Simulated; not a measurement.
CoCl2: from the end of a run back to its start

The cell (6 atoms) is CoCl2 as a measured crystal structure (space group R-3m, primitive cell doubled). Sizeable forces remain on the atoms, so the positions aren't those of the computed minimum. Source: COD entry 9014719; it may be a high-temperature, high-pressure or metastable form.

```
Co Cl
1.0
    -1.77650    1.02566  -11.57266
     1.77650   -1.02566   -5.78633
    -1.77650   -3.07699    0.00000
Co Cl
2 4
Direct
  0.00000 0.00000 0.00000
  0.50000 0.00000 0.50000
  0.91087 0.41087 0.50000
  0.41087 0.41087 0.00000
  0.58913 0.58913 0.00000
  0.08913 0.58913 0.50000
```

Atoms are numbered from 1 in the order listed.

All numbers below come from DFT, r2SCAN, PAW, plane waves, scalar-relativistic.

* Plane-wave cutoff: 500 eV
* k-point mesh: 4×6×6 (Γ-centred)
* Occupations: Fermi–Dirac smearing, 0.05 eV
* Valence electrons: 62

Site moments are integrals over atomic spheres and don't add up to the total.

A semilocal functional without U tends to delocalise d and f electrons, and can give a metal where the real compound is an insulator. Gaps of semilocal functionals run low against measured ones.

In a plain SCF nothing is tried after convergence. The default search lets the program follow hints of a lower state (another filling of open shells, a soft direction), where it sees any. With a search on, the program may also reshape the start on open shells.

One run gave this history:

```tsv
iteration	Harris–Foulkes energy + 14604 (eV)	largest residual (eV)	M (μB)	absolute moment (μB)
1	0.4050	5.09e+01	5.12	5.12
2	0.9582	9.36e+00	5.99	6.05
3	1.3668	2.88e+00	6.00	6.16
4	1.5573	1.23e+00	6.00	6.17
5	1.2066	3.21e-01	6.00	6.10
6	0.9843	2.29e-01	6.00	6.09
7	0.9478	9.82e-02	6.00	6.08
8	0.9495	6.82e-02	6.00	6.09
9	0.9493	2.47e-02	6.00	6.10
11	0.9510	5.75e-03	6.00	6.09
12	0.9485	2.29e-03	6.00	6.10
13	0.9449	1.02e-04	6.00	6.10
15	0.9447	6.68e-06	6.00	6.10
16	0.9446	1.66e-06	6.00	6.10
18	0.9446	3.97e-08	6.00	6.10
19	0.9446	2.37e-08	6.00	6.10
```

It ended ferromagnetic, site moments Co1 2.61, Co2 2.61 μB, total 6.00 μB per cell, a gap of 1.56 eV on the k-mesh.

**Question.** These set-ups ended in different states. Which one gave the run above?
A. a moment on one site alone, plain SCF [Co1 3.00 μB]
B. parallel moments, default search for lower states [Co1 3.00, Co2 3.00 μB]
C. opposed moments +-, plain SCF [Co1 3.00, Co2 -3.00 μB]

**Answer.** B. The others ended as follows, with energies against this run: “a moment on one site alone, plain SCF” ferrimagnetic, +160 meV/atom; “opposed moments +-, plain SCF” antiferromagnetic, +3.0 meV/atom.

Time and hardware: 3 timed runs behind this (inputs of 6 atoms) took 96 s to 5.3 min of wall time each, on 2 threads of Arm Neoverse V2. Launch command: `dft run input.yaml --threads 2 --pin off --max-ram 5120MiB --backend cpu --events-out ev --progress --plain --runs-dir out`. The hosts were shared, and the program was a development build.
